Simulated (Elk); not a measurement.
**MgO and the effect of the functional**

Space group Fm-3m (No. 225). a = 4.194 Å, b = 4.194 Å, c = 4.194 Å, α = 90.00°, β = 90.00°, γ = 90.00°
```json
{"atom": "Mg", "site": "4a", "symmetry": "m-3m", "x": "0.0000", "y": "0.0000", "z": "0.0000"}
{"atom": "O", "site": "4b", "symmetry": "m-3m", "x": "0.5000", "y": "0.0000", "z": "0.0000"}
```

Kept alike: task band structure; k mesh 11 × 11 × 11; occupations fermi-dirac, width 0.05 eV; no spin polarisation. Program: Elk, all-electron APW+lo. The mesh is that of the run's cell of 2 atoms. No spin-orbit coupling.

| functional | band gap (eV) |
| --- | --- |
| LDA | 4.784 |
| PBEsol | 4.767 |
| TB-mBJ | 7.160 |

Gaps are the smaller of the mesh's and the band path's.

Q: What does the functional change here?

A: The band gap runs from 4.767 (PBEsol) to 7.160 eV (TB-mBJ). Measured: 7.83 eV (arxiv:0908.1581); nearest TB-mBJ, 0.670 eV off. Semilocal gaps fall short of quasiparticle gaps.

Wall time of the runs with 2 atoms in the input: LDA band structure, 5.4 s; PBEsol band structure, 6.2 s; TB-mBJ band structure, 25 s. They ran on 4 threads of Arm Neoverse V2. Launch command: `OMP_NUM_THREADS=4 elk`. This isn't a like-for-like benchmark. The hosts were shared, so the times are rough.
